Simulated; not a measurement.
**RbCl: what symmetry allows forces and stress to be**

```
CELL_PARAMETERS angstrom
0.00000 3.27400 3.27400
3.27400 0.00000 3.27400
3.27400 3.27400 0.00000
ATOMIC_POSITIONS crystal
Rb 0.00000 0.00000 0.00000
Cl 0.53436 0.53436 0.46564
```

Theory: DFT PBEsol, scalar-relativistic, plane waves, PAW.

Cutoff 420 eV; k points 6×6×6 on the computed 2-atom cell (Γ-centred); Gaussian smearing, width 0.02 eV; no spin polarisation.

This distorted cell has space group I4mm, with 8 operations.

**Question.** Without a calculation: in which directions can each atom feel a force?

**Answer.** A force must be left unchanged by every operation that keeps its atom in place, so it lies in the space that those operations leave fixed. Atoms that the group maps onto each other feel forces of one size.
| atom | site symmetry | operations at the site | equivalent to atom | allowed force (Cartesian) |
| --- | --- | --- | --- | --- |
| Rb1 | 4mm | 8 | 1 | along (0.00, 0.00, 1.00) |
| Cl2 | 4mm | 8 | 2 | along (0.00, 0.00, 1.00) |

That leaves 2 independent force components of 6, tied by 1 condition that the forces sum to zero, so 1 remains. A relaxation in this cell that keeps the symmetry moves the atoms in these directions alone.

**Question.** And the stress tensor?

**Answer.** It must be invariant under the point group, which leaves 2 independent components: yz, xz, xy vanish; xx = yy.

**Question.** Do the computed values obey this?

**Answer.** Yes. Forces (eV/Å):
```
Rb1  0.000  0.000  0.308
Cl2  0.000  0.000 -0.308
```

Stress (GPa, compression positive, xx yy zz yz xz xy): -0.10 -0.10 1.05 0.00 0.00 0.00. The program imposes the same operations on density, forces and stress, so this confirms the analysis and is no independent test of the calculation.

Run time: the PBEsol single point behind this (2 atoms in its input) took 5.7 s (wall time) on one thread (processor not recorded). The command was `dft run input.yaml --threads 1 --pin off --max-ram 1331MiB --backend cpu --events-out ev --progress --plain --runs-dir out`. The program was a development build.
